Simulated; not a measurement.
**V: checking an input**

We look at V: an experimental structure (space group Im-3m), with 1 atom per cell. Source: COD entry 4502442, which need not be the ambient phase.

These are results of an electronic-structure code, DFT, PBE, PAW, plane waves, scalar-relativistic, not measurements.

```yaml
crystal:
  lattice:
    - [-1.51605, 1.51605, 1.51605]
    - [1.51605, -1.51605, 1.51605]
    - [1.51605, 1.51605, -1.51605]
  atoms:
    - { symbol: V, position: [0.0, 0.0, 0.0], spin: 2.0 }
magnetization:
  spin_polarized: true
hamiltonian:
  xc: pbe
  pseudopotentials: { kind: paw }
basis:
  ecutwfc: 420
kpoints:
  mp_grid: { grid: [11, 11, 11] }
scf:
  occupations: { method: gaussian, width: 0.1 }
  lower_state_search: "off"
  algorithm: density_mixing
  max_iter: 70
  mixing: { algorithm: broyden, ndim: 8, beta: 1.2 }
output:
  forces: true
  stress: true
```

With one magnetic atom in the cell its copies can only be parallel; orders in a larger cell may lie lower. Only one magnetic start was run, with no search, so the state need not be the lowest.

The run was started with:
```sh
dft run input.yaml --threads 2 --pin off --max-ram 5120MiB --backend cpu --events-out ev --progress --plain --runs-dir out
```

Machine: 2 threads of Arm Neoverse V2 (shared host).

Problem. Does the program run this input?

Solution. No, it refuses it: invalid value for `scf.mixing.beta`: must be finite and in (0, 1]; got 1.2

Problem. What has to change?

Solution. The setting at fault is “Broyden, β 1.2, history 8”: with the default settings (MSR1 mixing, preconditioner none) the same cell converges in 17 iterations, non-magnetic, no gap on the k-mesh. Changes that cure it: β lowered to 0.3 (28 iterations).
